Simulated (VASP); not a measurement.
# CO2 (P4_2/mnm) in VASP: further runs, part 2 of 2

VASP 6.6.1. The steps go on from the part before.

## 3. Single point, r2SCAN

File INCAR:

```
PREC = Accurate
ENCUT = 460
EDIFF = 1E-6
ISMEAR = 0
SIGMA = 0.05
LREAL = False
LASPH = False
NELM = 100
ALGO = Normal
ISIF = 2
LWAVE = False
LCHARG = False
METAGGA = R2SCAN
LMIXTAU = True
ADDGRID = False
```

File KPOINTS:

```
regular mesh
0
Gamma
  6 6 5
```

File POSCAR:

```
CO2
1.0
    4.2272127900      0.0000000000      0.0000000000
    0.0000000000      4.2272127900      0.0000000000
    0.0000000000      0.0000000000      4.6877715900
O C
4 2
Direct
    0.8048268600      0.8048268600      0.0000000000
    0.1951731400      0.1951731400      0.0000000000
    0.6951731400      0.3048268600      0.5000000000
    0.3048268600      0.6951731400      0.5000000000
    0.0000000000      0.0000000000      0.0000000000
    0.5000000000      0.5000000000      0.5000000000
```

Potentials or basis: VASP PAW PBE potentials, release 64 (O, C).

The run is started by

```console
$ cat potpaw_PBE.64/O/POTCAR potpaw_PBE.64/C/POTCAR > POTCAR
$ mpirun -np 1 vasp_std > vasp.out
```

OUTCAR:

```text
PREC = Accurate
   ENCUT = 460
   EDIFF = 1E-6
   ISMEAR = 0
   LREAL = False
   LASPH = False
   NELM = 100
   ISIF = 2
   METAGGA = R2SCAN
     LASPH = .TRUE.)

 Found     30 irreducible k-points:

 Following reciprocal coordinates:
            Coordinates               Weight
  0.000000  0.000000  0.000000      1.000000
  0.166667  0.000000  0.000000      4.000000
  0.333333  0.000000  0.000000      4.000000
  0.500000  0.000000  0.000000      2.000000
  0.166667  0.166667  0.000000      4.000000
  0.333333  0.166667  0.000000      8.000000
   k-points           NKPTS =     30   k-points in BZ     NKDIM =     30   number of bands    NBANDS=     20
   number of dos      NEDOS =    301   number of ions     NIONS =      6
   total plane-waves  NPLWV =  32400
   dimension x,y,z NGX =    30 NGY =   30 NGZ =   36
   dimension x,y,z NGXF=    60 NGYF=   60 NGZF=   72
   ions per type =               4   2
   NGX,Y,Z   is equivalent  to a cutoff of  11.80, 11.80, 12.77 a.u.
   NGXF,Y,Z  is equivalent  to a cutoff of  23.60, 23.60, 25.53 a.u.
 SYSTEM =  unknown system
   PREC   = accura    normal or accurate (medium, high low for compatibility)
   ISTART =      0    job   : 0-new  1-cont  2-samecut
   ICHARG =      2    charge: 1-file 2-atom 10-const
   ISPIN  =      1    spin polarized calculation?
   LNONCOLLINEAR =      F non collinear calculations
   LSORBIT =      F    spin-orbit coupling
   LASPH  =      F    aspherical Exc in radial PAW
   ENCUT  =  460.0 eV  33.81 Ry    5.81 a.u.   7.39  7.39  8.20*2*pi/ulx,y,z
   NELM   =    100;   NELMIN=  2; NELMDL= -5     # of ELM steps
   EDIFF  = 0.1E-05   stopping-criterion for ELM
   LREAL  =      F    real-space projection
   EDIFFG = 0.1E-04   stopping-criterion for IOM
   NSW    =      0    number of steps for IOM
   IBRION =     -1    ionic relax: 0-MD 1-quasi-New 2-CG
   NFREE  =      0    steps in history (QN), initial steepest desc. (CG)
   ISIF   =      2    stress and relaxation
   ISYM   =      2    0-nonsym 1-usesym 2-fastsym
   POTIM  = 0.5000    time-step for ionic-motion
   TEBEG  =    0.0;   TEEND  =   0.0 temperature during run
   PSTRESS=    0.0 pullay stress
   NELECT =      32.0000    total number of electrons
   NUPDOWN=      -1.0000    fix difference up-down
   EMIN   =  10.00;   EMAX   =-10.00  energy-range for DOS
   EFERMI =   0.00;   METHOD = LEGACY
   ISMEAR =     0;   SIGMA  =   0.05  broadening in eV -4-tet -1-fermi 0-gaus
   EFERMI_NEDOS =   21; number of points for ismear=-14 and -15
   IALGO  =     38    algorithm
   IMIX   =      4    mixing-type and parameters
     AMIX     =   0.40;   BMIX     =  1.00
     AMIX_MAG =   1.60;   BMIX_MAG =  1.00
  volume/ion in A,a.u.               =      13.96        94.21
  Fermi-wavevector in a.u.,A,eV,Ry     =   1.187864  2.244737 19.198094  1.411020
  Thomas-Fermi vector in A             =   2.324006
   LORBIT       =      0    0 simple, 1 ext, 2 COOP (PROOUT), +10 PAW based schemes
   METAGGA = R2SCAN    functional components
   LHFCALC =     F    Hartree Fock is set to
   AEXX    =    0.0000 exact exchange contribution
   IVDW    =     0    specifies the selected vdW correction
   LEPSILON=     F    determine dielectric tensor
   LRPA    =     F    only Hartree local field effects (RPA)
 non-spin polarized calculation
 Gauss-broadening in eV      SIGMA  =   0.05
  energy-cutoff  :      460.00
  volume of cell :       83.77
 maximum number of plane-waves:      1905
 NGX is ok and might be reduce to    30
   NGX = 15   NGY = 15   NGZ = 17

 number of electron      31.9999992 magnetization

 Free energy of the ion-electron system (eV)
  ---------------------------------------------------
  ext. energy  EPLUGINS =         0.00000000
  ---------------------------------------------------
  free energy    TOTEN  =       -51.36694641 eV

  energy without entropy =      -51.36694641  energy(sigma->0) =      -51.36694641

 E-fermi :  -3.2991     XC(G=0):  -8.5858

 val. band max:       -3.5744112486   @ k =   0.5000   0.5000   0.4000
 cond. band min:       3.5434618158   @ k =   0.0000   0.0000   0.0000
 fundamental gap:      7.1178730644
 Fermi energy:        -3.2990717057

 k-point     1 :       0.0000    0.0000    0.0000
  band No.  band energies     occupation
      1     -25.6638      2.00000
      2     -25.3688      2.00000
      3     -24.3394      2.00000
      4     -24.3394      2.00000
      5      -9.5162      2.00000
      6      -9.1424      2.00000
[... 12 lines left out ...]
     19       4.9691      0.00000
     20       4.9691      0.00000

 k-point     2 :       0.1667    0.0000    0.0000
  band No.  band energies     occupation
      1     -25.6361      2.00000
      2     -25.3785      2.00000
      3     -24.3491      2.00000
      4     -24.3462      2.00000
      5      -9.4667      2.00000
      6      -9.1760      2.00000
[... 12 lines left out ...]
     19       5.0188      0.00000
     20       5.0194      0.00000

 k-point     3 :       0.3333    0.0000    0.0000
  band No.  band energies     occupation
      1     -25.5656      2.00000
      2     -25.4140      2.00000
      3     -24.3677      2.00000
      4     -24.3624      2.00000
      5      -9.3516      2.00000
      6      -9.2297      2.00000
[... 12 lines left out ...]
     19       5.1296      0.00000
     20       5.1922      0.00000

 k-point     4 :       0.5000    0.0000    0.0000
  band No.  band energies     occupation
      1     -25.4809      2.00000
      2     -25.4809      2.00000
      3     -24.3742      2.00000
      4     -24.3742      2.00000
      5      -9.2673      2.00000
      6      -9.2673      2.00000
[... 12 lines left out ...]
     19       5.2982      0.00000
     20       5.2982      0.00000

 k-point     5 :       0.1667    0.1667    0.0000
  band No.  band energies     occupation
      1     -25.6111      2.00000
      2     -25.3853      2.00000
      3     -24.3583      2.00000
      4     -24.3553      2.00000
      5      -9.4324      2.00000
      6      -9.2044      2.00000
[... 12 lines left out ...]
     19       4.9764      0.00000
     20       5.1606      0.00000

 k-point     6 :       0.3333    0.1667    0.0000
  band No.  band energies     occupation
      1     -25.5464      2.00000
      2     -25.4132      2.00000
      3     -24.3770      2.00000
      4     -24.3727      2.00000
      5      -9.3516      2.00000
      6      -9.2474      2.00000
[... 12 lines left out ...]
     19       5.0863      0.00000
     20       5.3506      0.00000

 [... further k-points ...]
[... 5 lines left out ...]
  --------------------------------------------------------------------------------------
  -------------------------------------------------------------------------------------
  Total       -0.3267490     -0.3267490     -0.3895411     -0.0000000      0.0000000      0.0000000
  in kB       -6.2495707     -6.2495707     -7.4505650     -0.0000000      0.0000000      0.0000000
  external PRESSURE =      -6.6499021 kB  Pullay stress =       0.0000000 kB

 VOLUME and BASIS-vectors are now :
 -----------------------------------------------------------------------------
  energy-cutoff  :      460.00
  volume of cell :       83.77
      direct lattice vectors                 reciprocal lattice vectors
     4.227212790  0.000000000  0.000000000     0.236562494  0.000000000  0.000000000
     0.000000000  4.227212790  0.000000000     0.000000000  0.236562494  0.000000000
     0.000000000  0.000000000  4.687771590     0.000000000  0.000000000  0.213320974

 POSITION                                       TOTAL-FORCE (eV/Angst)
 -----------------------------------------------------------------------------------
      3.40217      3.40217      0.00000         0.024157      0.024157     -0.000000
      0.82504      0.82504      0.00000        -0.024157     -0.024157      0.000000
      2.93864      1.28857      2.34389        -0.024157      0.024157     -0.000000
      1.28857      2.93864      2.34389         0.024157     -0.024157      0.000000
      0.00000      0.00000      0.00000         0.000000     -0.000000      0.000000
      2.11361      2.11361      2.34389         0.000000     -0.000000      0.000000
 -----------------------------------------------------------------------------------
    total drift:                                0.000000      0.000000      0.000000

  FREE ENERGIE OF THE ION-ELECTRON SYSTEM (eV)
  ---------------------------------------------------
  free  energy   TOTEN  =       -51.3669464142 eV

  energy  without entropy=      -51.3669464142  energy(sigma->0) =      -51.36694641
```

OSZICAR:

```text
N       E                     dE             d eps       ncg     rms          rms(c)
DAV:   1     0.176745301950E+03    0.17675E+03   -0.16496E+04  1200   0.136E+03
DAV:   2    -0.536118946886E+02   -0.23036E+03   -0.22242E+03  1716   0.318E+02
[... 13 lines left out ...]
DAV:  16    -0.513668245059E+02   -0.26458E-02   -0.93445E-04  1368   0.338E-01    0.475E-02
DAV:  17    -0.513661089158E+02    0.71559E-03   -0.62772E-04  1272   0.238E-01    0.183E-02
DAV:  18    -0.513668152919E+02   -0.70638E-03   -0.19277E-04  1252   0.148E-01    0.156E-02
DAV:  19    -0.513669371476E+02   -0.12186E-03   -0.48637E-05  1340   0.821E-02    0.144E-02
DAV:  20    -0.513669259434E+02    0.11204E-04   -0.87426E-06  1340   0.267E-02    0.660E-03
DAV:  21    -0.513669464403E+02   -0.20497E-04   -0.14227E-05  1280   0.364E-02    0.100E-03
DAV:  22    -0.513669464142E+02    0.26192E-07   -0.96229E-07   824   0.112E-02
   1 F= -.51366946E+02 E0= -.51366946E+02  d E =-.886879E-16
```

stdout:

```text
POSCAR found type information on POSCAR O C
 POSCAR found :  2 types and       6 ions
 scaLAPACK will be used
 -----------------------------------------------------------------------------
|                                                                             |
|                                                                             |
|     You enforced a specific xc type in the INCAR file but a different       |
|     I HOPE YOU KNOW WHAT YOU ARE DOING!                                     |
|                                                                             |
 -----------------------------------------------------------------------------

 LDA part: xc-table for (None), standard interpolation
 POSCAR, INCAR and KPOINTS ok, starting setup
 FFT: planning ... GRIDC
 FFT: planning ... GRID_SOFT
 FFT: planning ... GRID
 WAVECAR not read
 entering main loop
```

Wall time 86 s (1 thread of Intel Xeon 6975P-C (Granite Rapids), shared host); peak memory 0.18 GiB.

The run converged, but some of its settings lie outside the range that counts as converged, so its numbers aren't taken as properties of the crystal.

What came out:

* Free energy: -51.3669 eV
* Pressure: -0.7 GPa
* Largest force: 0.034 eV/Å
* Band gap on the k mesh: 7.12 eV, indirect (least direct gap 7.60 eV)

Caveat: the cutoff is under 1.25 times the usual one of these potentials, so pressure, stress and relaxed cells hold a basis-set (Pulay) error; the standard files for N, O and F lose accuracy on very short bonds; the PAW data sets were made with another functional, which shifts forces and pressure a little; an odd mesh through Γ misses points on the zone boundary, where band edges often lie.

## 4. Single point, r2SCAN

INCAR is that of step 3.

KPOINTS is that of step 3.

File POSCAR:

```
CO2
1.0
    4.2272127900      0.0000000000      0.0000000000
    0.0000000000      4.2272127900      0.0000000000
    0.0000000000      0.0000000000      4.6877715900
O C
4 2
Direct
    0.7998550000      0.8106260000     -0.0015650000
    0.2049920000      0.2030910000     -0.0012650000
    0.6721320000      0.3073690000      0.5000860000
    0.3101930000      0.6757250000      0.4907480000
   -0.0081430000      0.0098620000     -0.0042660000
    0.4753520000      0.5019460000      0.5043420000
```

The run is started by

```console
$ cat potpaw_PBE.64/O/POTCAR potpaw_PBE.64/C/POTCAR > POTCAR
$ mpirun -np 1 vasp_std > vasp.out
```

It took 4 min on 1 thread of Intel Xeon 6975P-C (Granite Rapids), shared host; peak memory 0.24 GiB.

The run converged, but some of its settings lie outside the range that counts as converged, so its numbers aren't taken as properties of the crystal.

What came out:

```yaml
Free_energy: -49.5450 eV
Pressure: 13.4 GPa
Largest_force: 26.539 eV/Å
Band_gap_on_the_k_mesh: 6.99 eV, indirect (least direct gap 7.40 eV)
```

Caveat: the cutoff is under 1.25 times the usual one of these potentials, so pressure, stress and relaxed cells hold a basis-set (Pulay) error; the standard files for N, O and F lose accuracy on very short bonds; the PAW data sets were made with another functional, which shifts forces and pressure a little; an odd mesh through Γ misses points on the zone boundary, where band edges often lie.

## 5. Single point, r2SCAN

File INCAR:

```
PREC = Normal
ENCUT = 460
EDIFF = 1E-4
ISMEAR = 0
SIGMA = 0.05
LREAL = Auto
LASPH = True
NELM = 100
ALGO = Normal
ISIF = 2
LWAVE = False
LCHARG = False
METAGGA = R2SCAN
LMIXTAU = True
ADDGRID = False
```

KPOINTS is that of step 4.

File POSCAR:

```
CO2
1.0
    4.2272127900      0.0000000000      0.0000000000
    0.0000000000      4.2272127900      0.0000000000
    0.0000000000      0.0000000000      4.6877715900
O C
4 2
Direct
    0.8048268600      0.8048268600      0.0000000000
    0.1951731400      0.1951731400      0.0000000000
    0.6951731400      0.3048268600      0.5000000000
    0.3048268600      0.6951731400      0.5000000000
    0.0000000000      0.0000000000      0.0000000000
    0.5000000000      0.5000000000      0.5000000000
```

Potentials or basis: VASP PAW PBE potentials, release 64 (O, C).

The run is started by

```console
$ cat potpaw_PBE.64/O/POTCAR potpaw_PBE.64/C/POTCAR > POTCAR
$ mpirun -np 1 vasp_std > vasp.out
```

OUTCAR:

```text
PREC = Normal
   ENCUT = 460
   EDIFF = 1E-4
   ISMEAR = 0
   LREAL = Auto
   LASPH = True
   NELM = 100
   ISIF = 2
   METAGGA = R2SCAN

 Found     30 irreducible k-points:

 Following reciprocal coordinates:
            Coordinates               Weight
  0.000000  0.000000  0.000000      1.000000
  0.166667  0.000000  0.000000      4.000000
  0.333333  0.000000  0.000000      4.000000
  0.500000  0.000000  0.000000      2.000000
  0.166667  0.166667  0.000000      4.000000
  0.333333  0.166667  0.000000      8.000000
   k-points           NKPTS =     30   k-points in BZ     NKDIM =     30   number of bands    NBANDS=     20
   number of dos      NEDOS =    301   number of ions     NIONS =      6
   total plane-waves  NPLWV =  16128
   dimension x,y,z NGX =    24 NGY =   24 NGZ =   28
   dimension x,y,z NGXF=    48 NGYF=   48 NGZF=   56
   ions per type =               4   2
   NGX,Y,Z   is equivalent  to a cutoff of   9.44,  9.44,  9.93 a.u.
   NGXF,Y,Z  is equivalent  to a cutoff of  18.88, 18.88, 19.86 a.u.
 SYSTEM =  unknown system
   PREC   = normal    normal or accurate (medium, high low for compatibility)
   ISTART =      0    job   : 0-new  1-cont  2-samecut
   ICHARG =      2    charge: 1-file 2-atom 10-const
   ISPIN  =      1    spin polarized calculation?
[... 53 lines left out ...]

 E-fermi :  -3.2783     XC(G=0):  -8.5827

 val. band max:       -3.5880497828   @ k =   0.5000   0.5000   0.4000
 cond. band min:       3.5731472837   @ k =   0.0000   0.0000   0.0000
 fundamental gap:      7.1611970665
 Fermi energy:        -3.2783208627

 k-point     1 :       0.0000    0.0000    0.0000
  band No.  band energies     occupation
      1     -25.6122      2.00000
      2     -25.3146      2.00000
      3     -24.3063      2.00000
      4     -24.3063      2.00000
      5      -9.5234      2.00000
      6      -9.1437      2.00000
[... 127 lines left out ...]
     19       5.1168      0.00000
     20       5.3734      0.00000

 [... further k-points ...]
[... 5 lines left out ...]
  --------------------------------------------------------------------------------------
  -------------------------------------------------------------------------------------
  Total       -0.1235852     -0.1235852     -0.4161546      0.0000000      0.0000000      0.0000000
  in kB       -2.3637549     -2.3637549     -7.9595881      0.0000000      0.0000000      0.0000000
  external PRESSURE =      -4.2290326 kB  Pullay stress =       0.0000000 kB

 VOLUME and BASIS-vectors are now :
 -----------------------------------------------------------------------------
  energy-cutoff  :      460.00
  volume of cell :       83.77
      direct lattice vectors                 reciprocal lattice vectors
     4.227212790  0.000000000  0.000000000     0.236562494  0.000000000  0.000000000
     0.000000000  4.227212790  0.000000000     0.000000000  0.236562494  0.000000000
     0.000000000  0.000000000  4.687771590     0.000000000  0.000000000  0.213320974

 POSITION                                       TOTAL-FORCE (eV/Angst)
 -----------------------------------------------------------------------------------
      3.40217      3.40217      0.00000        -0.048923     -0.048923      0.000000
      0.82504      0.82504      0.00000         0.048923      0.048923     -0.000000
      2.93864      1.28857      2.34389         0.048923     -0.048923     -0.000000
      1.28857      2.93864      2.34389        -0.048923      0.048923     -0.000000
      0.00000      0.00000      0.00000         0.000000      0.000000     -0.000000
      2.11361      2.11361      2.34389         0.000000      0.000000     -0.000000
 -----------------------------------------------------------------------------------
    total drift:                                0.000000      0.000000     -0.000000

  FREE ENERGIE OF THE ION-ELECTRON SYSTEM (eV)
  ---------------------------------------------------
  free  energy   TOTEN  =       -51.4870470749 eV

  energy  without entropy=      -51.4870470749  energy(sigma->0) =      -51.48704707
```

OSZICAR:

```text
N       E                     dE             d eps       ncg     rms          rms(c)
DAV:   1     0.176743323524E+03    0.17674E+03   -0.16496E+04  1200   0.136E+03
DAV:   2    -0.536136481228E+02   -0.23036E+03   -0.22242E+03  1716   0.318E+02
DAV:   3    -0.652253702148E+02   -0.11612E+02   -0.11569E+02  1392   0.789E+01
[... 11 lines left out ...]
DAV:  15    -0.514854277386E+02   -0.10789E-01   -0.32711E-03  1304   0.656E-01    0.811E-02
DAV:  16    -0.514866375587E+02   -0.12098E-02   -0.10510E-03  1304   0.356E-01    0.511E-02
DAV:  17    -0.514860780449E+02    0.55951E-03   -0.77526E-04  1264   0.299E-01    0.251E-02
DAV:  18    -0.514870441396E+02   -0.96609E-03   -0.15855E-04   812   0.169E-01    0.146E-02
DAV:  19    -0.514870470749E+02   -0.29353E-05   -0.15298E-05   744   0.447E-02
   1 F= -.51487047E+02 E0= -.51487047E+02  d E =-.277691E-19
```

Run time: 37 s. Hardware: 1 thread of Intel Xeon 6975P-C (Granite Rapids), shared host; peak memory 0.16 GiB.

These settings aren't checked as converged: the numbers below hold their error.

Results:

```yaml
Free_energy: -51.4870 eV
Pressure: -0.4 GPa
Largest_force: 0.069 eV/Å
Band_gap_on_the_k_mesh: 7.16 eV, indirect (least direct gap 7.64 eV)
```

Caveat: the cutoff is under 1.25 times the usual one of these potentials, so pressure, stress and relaxed cells hold a basis-set (Pulay) error; the standard files for N, O and F lose accuracy on very short bonds; the PAW data sets were made with another functional, which shifts forces and pressure a little; an odd mesh through Γ misses points on the zone boundary, where band edges often lie.

## 6. For comparison

An earlier run on the cell as given: functional PBE; potentials or basis VASP PAW PBE potentials, release 64 (O, C); cutoff 520 eV; k mesh 6 × 6 × 6; occupations fermi-dirac, width 0.05 eV; no spin polarisation.

* Pressure: 4.1 GPa
* Largest force: 0.780 eV/Å
* Band gap on the k mesh: 6.57 eV, indirect (least direct gap 7.04 eV)
